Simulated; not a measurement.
**LaP2Ru2: the effect of functional**

The system is LaP2Ru2.

```
La Ru P
1.0
    -2.01271    2.01271    5.47562
     2.01271   -2.01271    5.47562
     2.01271    2.01271   -5.47562
La Ru P
1 2 2
Direct
  0.00000 0.00000 0.00000
  0.25000 0.75000 0.50000
  0.75000 0.25000 0.50000
  0.35491 0.35491 0.00000
  0.64509 0.64509 0.00000
```

The cell is a database's computed one.

Alike in all runs:

* Program: an electronic-structure code
* Task: band structure
* Potentials or basis: built-in PAW
* k mesh: 9 × 9 × 9
* Occupations: fermi-dirac, width 0.05 eV
* Spin: no spin polarisation

```csv
functional,cutoff,pressure (GPa),largest force (eV/Å)
LDA,420 eV (not typed: the program's choice for these potentials),-6.4,0.08
PBEsol,420 eV (not typed: the program's choice for these potentials),-3.4,0.15
r2SCAN,500 eV (not typed: the program's choice for these potentials),?,?
```

Task: What does the run with functional r2SCAN give?

Result: Pressure 0.1 GPa; largest force 0.02 eV/Å.

Caveats: the PAW data sets come from PBE, with cores solved anew for the run's functional, which leaves a small shift of forces and pressure; the magnetic or orbital state may not be the lowest (some runs).

Wall-clock times with 5 atoms in the input: PBEsol band structure, 22 s; LDA band structure, 31 s; r2SCAN band structure, 48 s. They ran on one thread of Intel Xeon at 2.3 GHz. Each time covers all that its run computed. The hosts were shared, so the times are rough. The program was a development build.
